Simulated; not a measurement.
## ZnS with Na replacing Zn: field gradients at two levels of theory

Cell: a supercell of ZnS (wurtzite type, P6_3mc) built from a COD entry, with the ions relaxed around the defect (PBE).

Space group P3m1 (No. 156); a = 7.6220, c = 12.4680 Å, γ = 120.00°.

```csv
site,Wyckoff,site symmetry,x,y,z
Na,1a,3m.,0.0000,0.0000,0.0164
Zn2,1a,3m.,0.0000,0.0000,0.5012
Zn3,3d,.m.,0.0079,0.5040,0.9969
Zn4,3d,.m.,0.9971,0.4985,0.5033
Zn9,3d,.m.,0.1689,0.8311,0.2552
Zn10,3d,.m.,0.1678,0.8322,0.7514
Zn15,1c,3m.,0.6667,0.3333,0.2473
Zn16,1c,3m.,0.6667,0.3333,0.7566
S17,1a,3m.,0.0000,0.0000,0.2165
S18,1a,3m.,0.0000,0.0000,0.6880
S19,3d,.m.,0.0019,0.5010,0.1874
S20,3d,.m.,0.9963,0.4982,0.6883
S25,3d,.m.,0.1686,0.8314,0.4429
S26,3d,.m.,0.1724,0.8276,0.9333
S31,1c,3m.,0.6667,0.3333,0.4358
S32,1c,3m.,0.6667,0.3333,0.9425
```

One atom of each set is listed.

First run. Level of theory: DFT, PBE, plane waves and PAW, scalar-relativistic, 420 eV cutoff, Γ-centred 3×3×2 k-points, Fermi–Dirac smearing 0.01 eV, cell charge -1.

```csv
site,V_zz (10²¹ V/m²),η
Na,-0.54,0.00
Zn3,3.43,0.36
Zn4,-0.71,0.19
Zn9,-1.72,0.13
Zn10,-2.33,0.07
Zn15,0.85,0.00
Zn16,-1.26,0.00
S17,-10.62,0.00
S18,0.21,0.00
S19,0.60,0.09
S20,0.64,0.35
S26,-9.91,0.14
S31,0.20,0.00
S32,0.96,0.00
```

Second run. The same atoms and settings, except that the functional is r2SCAN and the cutoff is 500 eV.

Task: Given the first result, estimate the second.

Result: 

```csv
site,V_zz,η,change of V_zz
Na,-0.55,0.00,-0.01
Zn3,3.46,0.36,+0.03
Zn4,-0.72,0.19,-0.01
Zn9,-1.77,0.09,-0.05
Zn10,-2.38,0.07,-0.05
Zn15,0.90,0.00,+0.05
Zn16,-1.29,0.00,-0.03
S17,-10.19,0.00,+0.43
S18,0.18,0.00,-0.03
S19,0.57,0.12,-0.03
S20,0.61,0.36,-0.03
S26,-9.53,0.14,+0.38
S31,0.17,0.00,-0.03
S32,0.97,0.00,+0.01
```

The largest change of V_zz is on S17, from -10.62 to -10.19. In per cent, |V_zz| changes by +2 on Na, +1 to +5 on Zn, -5 to +1 on S (all sites that start above 0.5). The table leaves out 2 of the 16 sites, with |V_zz| up to 1.47; their tensors move by 0.03 at most along any direction. The statements above cover all sites.

The defect repeats with the cell of 32 atoms, so it feels its images: sites between two images don't show the values beside a lone defect, and zeros or small values of η there can come from the images' arrangement. S and Zn carry a gradient in the pure host already, so the values there aren't the defect's effect alone. The relaxation keeps the site symmetry 3m of the start, so the impurity can move only along its axis; a start off the site could end lower. A uniform background compensates the cell's charge.
For the second run: With these PAW files V_zz is typically within 2 to 3 % of all-electron values, but misses above 10 % occur on Zn.

Run times: of two timed runs behind this (inputs of 32 atoms), the shorter took 4.6 min of wall time and the longer 6.5 min, on one thread of Arm Neoverse V1. Launch command: `dft run input.yaml --threads 1 --pin off --max-ram 3072MiB --backend cpu --events-out ev --progress --plain --runs-dir out`. The machines were shared, so the times are rough. The program was a development build.
